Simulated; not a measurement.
# YRh₂: checking dH/dP = V

Level of theory: DFT PBEsol, scalar-relativistic, plane waves, PAW. (420 eV cutoff, 8×8×8 k-mesh, Gaussian smearing of 0.10 eV, no spin polarisation)

Reference structure (relaxed):

```xyz
6
Lattice="0.0000 3.7218 3.7218 3.7218 0.0000 3.7218 3.7218 3.7218 0.0000" Properties=species:S:1:pos:R:3 pbc="T T T"
Y     3.7218    3.7218    3.7218
Y     5.5827    5.5827    5.5827
Rh    0.9305    0.9305    0.9305
Rh    0.9305    2.7914    2.7914
Rh    2.7914    2.7914    0.9305
Rh    2.7914    0.9305    2.7914
```

Cell and atoms were relaxed at each target pressure within the start's symmetry (Fd-3m), at zero temperature; other phases can be more stable under pressure. H = E + PV with P the target; E is the free energy at the smearing used, whose derivative the pressure is, per atom and counted from zero pressure. The mesh named is that at zero pressure; some other pressures ran on another.

```csv
P (GPa),V (Å³/atom),E − E0 (meV),H − H0 (meV)
0,17.185,0.0,0.0
1,17.088,0.3,107.0
4,16.806,4.7,424.3
12,16.177,35.7,1247.3
25,15.364,128.0,2525.4
50,14.230,388.5,4829.4
90,13.009,911.6,8219.0
```

Question: Thermodynamics gives dH/dP = V along a relaxed path. Integrate V over P by the trapezoid rule and compare with the computed enthalpies.

Answer: With 1 eV/Å³ = 160.22 GPa, each step adds the mean volume times ΔP / 160.22:
| P (GPa) | ∫V dP (meV) | H − H0 (meV) | difference (meV) |
| --- | --- | --- | --- |
| 1 | 107.0 | 107.0 | 0.0 |
| 4 | 424.3 | 424.3 | 0.0 |
| 12 | 1247.7 | 1247.3 | 0.4 |
| 25 | 2527.3 | 2525.4 | 1.9 |
| 50 | 4836.2 | 4829.4 | 6.9 |
| 90 | 8236.5 | 8219.0 | 17.5 |

V(P) curves upward, so the trapezoid rule runs high; integrating a smooth curve through the same points (P as a polynomial of degree 4 in ln V) puts that excess at about 18.2 meV at 90 GPa, against the 17.5 meV found.

Question: At 90 GPa, how much of the enthalpy change is stored energy and how much is the PV term?

Answer: E rises by 912 meV/atom and PV is 90 × 13.009 / 160.22 = 7307 meV/atom, so PV makes 89 % of ΔH. So between rival structures at high pressure a small difference in volume can outweigh the difference in energy: 1 % of this volume is worth 73.1 meV/atom at this pressure.

Question: What bulk modulus do the lowest pressures give?

Answer: From the pressures that the runs reached, -1.01 GPa (17.287 Å³) and 0.99 GPa (17.088 Å³), B = −ΔP/Δln V = 2.00 / 0.0116 = 173 GPa, a mean over that range.

Time and hardware: 8 of the runs behind this (inputs of 6 atoms) needed 4.8 to 54 s of wall time each (median 9.2 s), on one thread of AMD EPYC 9R45 (Zen 5) or Intel Xeon Platinum 8259CL (Skylake/Cascade Lake). Of these: PBEsol cell relaxation, 54 s. Launch command: `dft run input.yaml --threads 1 --pin off --max-ram 2560MiB --backend cpu --events-out ev --progress --plain --runs-dir out`. The hosts were shared, so the times are rough. The program was a development build.
